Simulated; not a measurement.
**NaFeO2 under changes of volume**

One of the cells (10.525 Å³/atom); the others are scaled copies at fixed shape and fractional positions:

```xyz
4
Lattice="1.5090 0.8712 5.3371 -1.5090 0.8712 5.3371 0.0000 -1.7424 5.3371" Properties=species:S:1:pos:R:3 pbc="T T T"
Fe    0.0000    0.0000    8.0056
Na    0.0000    0.0000    0.0000
O     0.0000    0.0000    3.7604
O     0.0000    0.0000   12.2508
```

The cell is a database's computed one.

```yaml
Program: an electronic-structure code
Functional: PBEsol
Potentials_or_basis: all-electron LAPW, scalar-relativistic
Cutoff: 386 eV (chosen from the basis error)
Basis_error_allowed: 0.001 eV/atom
k_mesh: 10 × 10 × 10
Occupations: fermi-dirac, width 0.05 eV
Spin: collinear spin, ferromagnetic start
Starting_moments: "[3.0, 0.0, 0.0, 0.0] μB"
```

| volume (Å³/atom) | energy over the lowest point (meV/atom) | pressure (GPa) | moment (μB per cell) | largest force (eV/Å) |
| --- | --- | --- | --- | --- |
| 9.893 | 0.00 | -13.5 | 1.00 | 1.549 |
| 10.104 | 19.47 | -16.0 | 1.00 | 1.647 |
| 10.314 | 16.18 | 1.9 | 4.69 | 0.014 |
| 10.525 | 14.87 | -0.7 | 4.79 | 0.098 |
| 10.735 | 17.02 | -3.2 | 4.85 | 0.216 |
| 10.946 | 22.42 | -5.5 | 4.90 | 0.331 |
| 11.156 | ? | ? | ? | ? |

What does the run at 11.156 Å³/atom give?

Energy over the lowest point 30.80 meV/atom; pressure -7.7 GPa; moment 4.93 μB per cell; largest force 0.442 eV/Å.

The energies don't lie on one smooth curve, so no fit is given. 

Energies are extrapolated to zero smearing.

Caveats: a cell with one magnetic atom can't hold antiferromagnetic order, which such compounds often take; forces of over 1 eV/Å show positions far from the minimum, so gaps and moduli don't describe the material at rest (some runs).

Cost: 7 timed runs behind this (PBEsol single point; inputs of 4 atoms) took 51 s to 6.5 min of wall time each (median 58 s), on 4 threads of AMD EPYC 7R43 (Zen 3). Launch command: `dft run input.yaml --threads 4 --pin off --max-ram 12288MiB --backend cpu --events-out ev --progress --plain --runs-dir out`. The hosts were shared with other jobs. The program was a development build.
